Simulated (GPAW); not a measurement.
The system is Al.

```
CELL_PARAMETERS angstrom
2.81246 0.00000 0.00000
-1.40623 2.43566 0.00000
0.00000 0.00000 4.86685
ATOMIC_POSITIONS crystal
Al 0.33333 0.66667 0.25000
Al 0.66667 0.33333 0.75000
```

This isn't the form of Al at room conditions, which is fcc.

* Program: GPAW 26.7.0
* Task: relaxation of cell and atoms
* Functional: PBEsol
* Potentials or basis: PAW data sets generated in the run's folder for this functional
* Cutoff: 600 eV
* Basis: pw
* k mesh: 11 × 11 × 6
* Occupations: fermi-dirac, width 0.05 eV
* Spin: no spin polarisation

At the start: pressure -1.2 GPa; volume 16.67 Å³/atom.

**Question.** How do energy, volume and symmetry change on relaxing?

**Answer.** Over 7 steps the energy falls by 10.9 meV/atom and the volume is 16.34 Å³/atom (-2.0 %); space group P6_3/mmc (No. 194, to 0.05 Å).

Step by step:
| step | energy change (eV) | largest force (eV/Å) | pressure (GPa) | volume (Å³) |
| --- | --- | --- | --- | --- |
| 1 | 0.0000 | 0.0000 | -1.18 | 33.34 |
| 2 | -0.0027 | 0.0000 | -1.04 | 33.25 |
| 3 | -0.0200 | 0.0000 | 0.58 | 32.47 |
| 4 | -0.0198 | 0.0000 | 1.18 | 32.24 |
| 5 | -0.0212 | 0.0000 | 0.70 | 32.42 |
| 6 | -0.0215 | 0.0000 | 0.46 | 32.51 |
| 7 | -0.0218 | 0.0000 | 0.04 | 32.68 |

Final structure:
```
CELL_PARAMETERS angstrom
2.83537 0.00000 0.00000
-1.41769 2.45550 0.00000
0.00000 0.00000 4.69386
ATOMIC_POSITIONS crystal
Al 0.33333 0.66667 0.25000
Al 0.66667 0.33333 0.75000
```

Caveat: the real-space grid changes only in steps as the cell moves.

Time and hardware: the PBEsol cell relaxation behind this (2 atoms in its input) took 59 s (wall time) on one thread of Arm Neoverse V2. The host was shared, so the time is rough.
